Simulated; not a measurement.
**EuZn₂Sb₂**

Level of theory: DFT, r²SCAN, scalar-relativistic, collinear spin; plane waves to 500 eV with PAW datasets, 8×8×4 k-mesh, Gaussian smearing of 0.05 eV. The datasets are the program's generated set soft_2.

```
Eu Sb Zn
1.0
     4.50775    0.00000    0.00000
    -2.25388    3.90383    0.00000
     0.00000    0.00000    7.50034
Eu Sb Zn
1 2 2
Direct
  0.00000 0.00000 0.00000
  0.66667 0.33333 0.73369
  0.33333 0.66667 0.26631
  0.66667 0.33333 0.36277
  0.33333 0.66667 0.63723
```

The chain of runs began from a structure of the Materials Project database, expanded in volume; all values here are this work's own. Such entries can be computed or ordered models and not known phases.

Magnetic state: ferromagnetic, site spin moments Eu 6.89 μB.

The cell has space group P-3m1 (read at 0.01 Å). In it the stress is -0.01, -0.01, -0.03, 0.00, 0.00, 0.00 GPa and the largest force component 0.001 eV/Å. Each change below starts from this cell, without further relaxation. Stress is in GPa, positive in compression, in the order xx, yy, zz, yz, xz, xy; energies are counted from the cell above and are free energies with the smearing's entropy, which match forces and stress in a metal.

Problem. What happens when atom 2 (Sb) is moved by 0.20 Å along x?

Solution. The energy changes by 114.1 meV per cell, and the force on it along the shift is -1.168 eV/Å (−F/u = 5.84 eV/Å²). Stress: 0.75, 0.29, 0.18, -0.37, 0.05, 0.58. Spin moments: Eu 6.87 μB.
```
atom  Fx (eV/Å)      Fy      Fz
 Eu1      0.291  -0.057   0.079
 Sb2     -1.168  -0.173   0.020
 Sb3      0.059   0.004   0.004
 Zn4     -0.037   0.002   0.027
 Zn5      0.855   0.224  -0.131
```
In a harmonic crystal the energy would rise by −½F·u = ½ × 5.84 × 0.20² eV = 116.8 meV, which matches.

Problem. What stress follows from an engineering strain of -1 % in xy, atoms carried along?

Solution. -0.01, 0.00, -0.03, 0.00, -0.15, 0.39 GPa; the energy changes by 1.6 meV per cell.
| atom | Fx (eV/Å) | Fy | Fz |
| --- | --- | --- | --- |
| Eu1 | 0.000 | 0.000 | 0.000 |
| Sb2 | -0.020 | -0.001 | -0.001 |
| Sb3 | 0.020 | 0.001 | 0.001 |
| Zn4 | -0.029 | -0.002 | 0.002 |
| Zn5 | 0.029 | 0.002 | -0.002 |
The change of the stress over the strain gives a clamped-atom stiffness of about 39 GPa for this component.
In a harmonic crystal the energy would rise by V(½Cε² − σ₀ε), with σ₀ the stress of the unstrained cell, = 1.6 meV, which matches.

Problem. All atoms and the cell are disturbed at random:
```xyz
5
Lattice="4.5018 0.0135 0.0249 -2.2392 3.9611 -0.0316 0.0414 -0.0367 7.4623" Properties=species:S:1:pos:R:3 pbc="T T T"
Eu    0.0027   -0.0049   -0.0164
Sb    2.3084    1.2959    5.5173
Sb    0.0436    2.6158    1.9246
Zn    2.2473    1.3307    2.7278
Zn    0.0060    2.6383    4.7581
```
Give the energy change, the stress and the forces.

Solution. 37.9 meV per cell; stress -0.27, -1.32, -0.57, 0.06, -0.24, -0.04 GPa.
| atom | Fx (eV/Å) | Fy | Fz |
| --- | --- | --- | --- |
| Eu1 | 0.059 | -0.020 | 0.095 |
| Sb2 | -0.185 | 0.033 | -0.272 |
| Sb3 | -0.226 | 0.162 | 0.331 |
| Zn4 | 0.166 | -0.128 | -0.036 |
| Zn5 | 0.186 | -0.047 | -0.118 |

Without a U the 4f levels of Eu lie too near the Fermi level, so their share of the states there, and what hangs on it, is overstated. No spin–orbit coupling, a notable omission for heavy elements. The run wasn't fully tested for a lower electronic state. Site moments are of spin, integrated over atomic spheres. Only parallel moments were tried, so the real magnetic order may be another.

The Eu spin moment is close to that of divalent Eu with a half-filled 4f shell, as expected from the Zintl picture of Eu²⁺ and a covalently bonded [Zn₂Sb₂]²⁻ layer. It hardly changes when Sb is displaced, consistent with a compact 4f shell that takes little part in bonding.

The recoil forces follow the bond geometry. Zn5 takes up most of the force because the Sb shift compresses and stretches the slanted Zn–Sb bonds within the layer. Zn4 lies directly along c from the moved atom, so its bond is only sheared and it feels almost nothing. The smaller force on Eu suggests a softer, more ionic contact.

The good harmonic energy match doesn't mean that anharmonicity is absent. The threefold site allows no linear transverse force, so the -0.173 eV/Å along y on the moved Sb is anharmonic, while mirror symmetry removes the cubic term from the energy along x. The shear stiffness of about 39 GPa is an upper bound on the relaxed value, since the strain leaves forces on Zn and Sb.

Run times: 4 timed runs behind this (inputs of 5 atoms) needed 76 s to 2.8 min of wall time each, on 4 threads of Arm Neoverse V2. Launch command: `dft run input.yaml --threads 4 --pin off --max-ram 7168MiB --backend cpu --events-out ev --progress --plain --runs-dir out`. The hosts were shared with other jobs. The program was a development build.
